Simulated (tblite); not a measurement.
# How the settings of tblite move a run on Li$_{2}$Se

Simulated with tblite 0.8.0. This is a test of settings. The cell began as a measured structure and was relaxed with r2SCAN in plane waves (unnamed code). All runs are without spin polarisation.

The symmetry is Fm-3m (No. 225, cubic); conventional cell a = 5.987 Å, 17.88 Å³ an atom. Around Li lie 4 Se at 2.59 Å; around Se lie 8 Li at 2.59 Å.

The base run uses GFN1-xTB on a cluster of 96 atoms.

```python
import json
from ase import Atoms
from ase.build import make_supercell
from ase.units import Bohr, GPa, Hartree
from tblite.interface import Calculator

atoms = Atoms(['Li', 'Li', 'Se'],
              cell=[[0.0, 2.99345887, 2.99345887], [2.99345887, 0.0, 2.99345887], [2.99345887, 2.99345887, 0.0]],
              scaled_positions=[[0.25, 0.25, 0.25], [0.75, 0.75, 0.75], [0.0, 0.0, 0.0]],
              pbc=True)
cluster = make_supercell(atoms, [[-2, 2, 2], [2, -2, 2], [2, 2, -2]])
calc = Calculator('GFN1-xTB', cluster.numbers, cluster.positions / Bohr, lattice=cluster.cell[:] / Bohr, periodic=cluster.pbc)
calc.set('temperature', 0.02 / Hartree)
calc.set('max-iter', 150)
res = calc.singlepoint()
levels = res.get('orbital-energies') * Hartree
nv = round(res.get('orbital-occupations').sum() / 2)
cells = len(cluster) // len(atoms)
out = {'energy_per_cell': res.get('energy') * Hartree / cells, 'homo': levels[nv - 1], 'lumo': levels[nv],
       'stress': (-res.get('virial') * Hartree / cluster.get_volume() / GPa).tolist(), 'charges': res.get('charges')[:len(atoms)].tolist(), 'electrons': 2 * nv / cells}
json.dump(out, open('results.json', 'w'))
for key, value in out.items():
    print(key, value)
```

Command: `python run.py`. It took 6.3 s on 1 thread of Arm Neoverse V1, on a shared host, peak memory 0.14 GiB.

It converged with a level spacing of 0.03 eV, too small to call a gap and a pressure of 0.74 GPa (positive in compression). xTB was fitted to molecules, so gaps, charges and pressures of solids can be far off.

Each further run moved one setting: temperature (electronic temperature in eV); method (Hamiltonian); charge (charge of the whole cluster); cluster (size of the cluster in conventional cells). Changes are from the base run, which isn't itself converged in every setting; energies of another Hamiltonian, functional, basis or charge aren't compared, and those at a high electronic temperature are mostly its entropy term.

```csv
setting,how it ended,gap change (eV),energy change (meV/atom),pressure change (GPa),time (s)
temperature = 0.001,converged,-0.02,0.8,-0.03,11
temperature = 0.3,converged,0.04,-19.2,0.11,6.1
method = IPEA1-xTB,converged,2.26,–,-4.96,5.6
charge = -2.0 (poor on purpose),converged,–,–,–,6.1
cluster = 1x1x1 (poor on purpose),converged,-0.03,764.6,4.90,1.2
```

The runs are scalar-relativistic, without spin-orbit coupling.
